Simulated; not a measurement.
# RuAs₂ (Pnnm) under strain

RuAs₂ (Pnnm) from a database structure, relaxed with r2SCAN. The symmetry is Pnnm (No. 58, orthorhombic); a = 5.436 Å, b = 6.203 Å, c = 3.000 Å in the conventional setting, 16.86 Å³ an atom. As is surrounded by 3 Ru at 2.46–2.48 Å and 1 As at 2.49 Å; Ru is surrounded by 6 As at 2.46–2.48 Å.

The axes x, y and z are those of this cell:
```yaml
crystal:
  lattice:
    - [5.43560, 0.00000, 0.00000]
    - [0.00000, 6.20253, 0.00000]
    - [0.00000, 0.00000, 3.00020]
  atoms:
    - { symbol: As, position: [0.32914, 0.86672, 0.50000] }
    - { symbol: As, position: [0.67086, 0.13328, 0.50000] }
    - { symbol: As, position: [0.17086, 0.36672, 0.00000] }
    - { symbol: As, position: [0.82914, 0.63328, 0.00000] }
    - { symbol: Ru, position: [0.50000, 0.50000, 0.50000] }
    - { symbol: Ru, position: [0.00000, 0.00000, 0.00000] }
```

Unstrained: With PBE the valence top lies at k = (-1/2, -1/2, 0.156) and the conduction bottom at Γ–Z (0.49 of the way from Γ), 0.433 eV higher; the smallest vertical gap, at Γ–T (0.50 of the way from Γ), is 0.792 eV. The r2SCAN gap is indirect, 0.573 eV (k = (-1/2, -1/2, 0.156) to Γ–Z (0.49 of the way from Γ)), below the direct gap of 0.945 eV at Γ–T (0.50 of the way from Γ). With HSE06 the valence top lies at k = (-1/2, -1/2, 0.156) and the conduction bottom at Γ–Z (0.49 of the way from Γ), 0.948 eV higher; the smallest vertical gap, at Γ–T (0.50 of the way from Γ), is 1.529 eV. Meshes: PBE 6×4×8, r2SCAN 6×4×8, HSE06 4×2×6. Strains are changes of length per length. After each strain the atoms were relaxed again with r2SCAN within the symmetry that the strain leaves, so tilts or polar shifts that break it weren't tested; points keep the names that they have in the unstrained zone. The values are computed, spin-unpolarised, and not measurements.

Changes of the least gap in eV (an overlap counts as a negative gap):

| strain | volume change (%) | space group | PBE | r2SCAN | HSE06 | energy rise, r2SCAN (meV/atom) |
| --- | --- | --- | --- | --- | --- | --- |
| epitaxial -0.55 % in the xy plane, free normal strain +0.34 % | -0.8 | Pnnm | -0.016 | -0.017 | -0.025 | 1.4 |
| uniaxial -5.34 % along z | -5.3 | Pnnm | -0.011 | – | +0.009 | – |
| uniaxial -2.75 % along y | -2.8 | Pnnm | -0.088 | -0.074 | -0.129 | 16.8 |

Epitaxial -0.55 % in the xy plane, free normal strain +0.34 %. HSE06: the gap goes from 0.948 to 0.923 eV (-0.025 eV); the edges go from (-1/2, -1/2, 0.156) → Γ–Z (0.49) to (-1/2, -1/2, 0.154) → Γ–Z (0.49). Stress change with r2SCAN, compression positive: xx +2.06, yy +2.67, zz -0.04 GPa.

Uniaxial -5.34 % along z, other directions held. HSE06: the gap goes from 0.948 to 0.957 eV (+0.009 eV); the edges go from (-1/2, -1/2, 0.156) → Γ–Z (0.49) to T → Γ–Z (0.51). Stress change with PBE, compression positive: xx +6.61, yy +2.79, zz +17.60 GPa.

Uniaxial -2.75 % along y, other directions held. HSE06: the gap goes from 0.948 to 0.819 eV (-0.129 eV); the edges go from (-1/2, -1/2, 0.156) → Γ–Z (0.49) to T → Γ–Z (0.48). Stress change with r2SCAN, compression positive: xx +3.22, yy +12.04, zz +1.32 GPa.

Spin-orbit coupling is left out.

Where an edge lies off the special points, it is a point of the mesh or the k point where a search put PBE's edge or least direct gap, reused for the other functionals, whose own edges may lie a little apart.

Coordinates of k points refer to the reciprocal vectors of the primitive cell of the runs.

The meshes of the hybrids are coarse, so their gaps aren't converged to the digits shown.

Wall time of the runs with 6 atoms in the input: PBE single point (4 runs), 2.7 to 2.8 s each; r2SCAN single point (3 runs), 5.2 to 5.5 s each; HSE06 single point (4 runs), 54 to 60 s each. They ran on 4 threads of Intel Xeon 6975P-C (Granite Rapids). Launch command: `dft run input.yaml --threads 4 --pin off --max-ram 4608MiB --backend cpu --events-out ev --progress --plain --runs-dir out`. Each time covers all that its run computed. The hosts were shared, so the times are rough. The program was a development build.
